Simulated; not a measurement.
## ZrSiO4 (Zircon): band structure with SVWN5+D3(BJ)-ATM

ZrSiO4 (Zircon):

```
CELL_PARAMETERS angstrom
-3.30350 3.30350 2.99100
3.30350 -3.30350 2.99100
3.30350 3.30350 -2.99100
ATOMIC_POSITIONS crystal
Zr 0.00000 0.00000 0.00000
Zr 0.75000 0.25000 0.50000
Si 0.50000 0.50000 0.00000
Si 0.25000 0.75000 0.50000
O 0.67970 0.49580 0.81610
O 0.24580 0.92970 0.31610
O 0.67970 0.86360 0.18390
O 0.61360 0.92970 0.68390
O 0.07030 0.38640 0.31610
O 0.50420 0.32030 0.18390
O 0.07030 0.75420 0.68390
O 0.13640 0.32030 0.81610
```

| Item | Value |
| --- | --- |
| Program | unnamed code |
| Task | band structure |
| Functional | SVWN5 |
| Dispersion | D3(BJ)-ATM |
| Potentials or basis | built-in PAW |
| Cutoff | 420 eV (not typed: the program's choice for these potentials) |
| k mesh | 6 × 6 × 6 |
| Occupations | fermi-dirac, width 0.005 eV |
| Spin | no spin polarisation |
| Path | [["G", "X", "M", "G", "Z", "P", "N", "Z1", "M"], ["X", "P"]] |
| Points for each segment of the path | 10 |

- Pressure: -7.8 GPa
- Largest force: 0.239 eV/Å
- Band gap on the k mesh: 4.64 eV, indirect (least direct gap 4.90 eV)
- Band gap along the path: 4.63 eV, indirect (least direct gap 4.90 eV)

Forces in eV/Å, atoms in the order of the input:
```
Zr   0.000  0.000  0.000
Zr   0.000  0.000  0.000
Si   0.000  0.000  0.000
Si   0.000  0.000  0.000
O   -0.140  0.000  0.193
O    0.000 -0.140  0.193
O    0.140  0.000  0.193
O    0.000  0.140  0.193
O   -0.140  0.000 -0.193
O    0.000  0.140 -0.193
O    0.140  0.000 -0.193
O    0.000 -0.140 -0.193
```

Stress tensor (GPa, compression positive):
```
-7.53  0.00  0.00
 0.00 -7.53  0.00
 0.00  0.00 -8.35
```

Levels at the corners of the path, in eV from the valence-band top:
```
point  band 37  band 38  band 39  band 40  band 41  band 42  band 43  band 44
    Γ    -0.57    -0.56    -0.56     0.00     4.89     5.26     5.38     5.38
    X    -0.95    -0.95    -0.62    -0.62     4.68     4.68     5.72     5.72
    M    -1.13    -1.13    -0.78    -0.78     5.43     5.43     5.83     5.83
    Γ    -0.57    -0.56    -0.56     0.00     4.89     5.26     5.38     5.38
    Z    -1.05    -1.05    -0.75    -0.75     5.33     5.51     5.80     5.81
    P    -1.14    -1.14    -0.51    -0.51     4.66     4.66     5.95     5.95
    N    -0.98    -0.85    -0.27    -0.18     4.84     5.07     5.78     5.87
   Z1    -1.05    -1.05    -0.75    -0.75     5.33     5.51     5.80     5.81
    M    -1.13    -1.13    -0.78    -0.78     5.43     5.43     5.83     5.83
    X    -0.95    -0.95    -0.62    -0.62     4.68     4.68     5.72     5.72
    P    -1.14    -1.14    -0.51    -0.51     4.66     4.66     5.95     5.95
```

Wall time 12 s on 4 threads of Arm Neoverse V1, on a shared host, peak memory 0.8 GiB.

Caveat: the pressure holds a Pulay correction of +0.9 GPa for the finite cutoff; the PAW data sets come from PBE, with cores solved anew for the run's functional, which leaves a small shift of forces and pressure; the dispersion damping was fitted for another functional or another form of the correction.
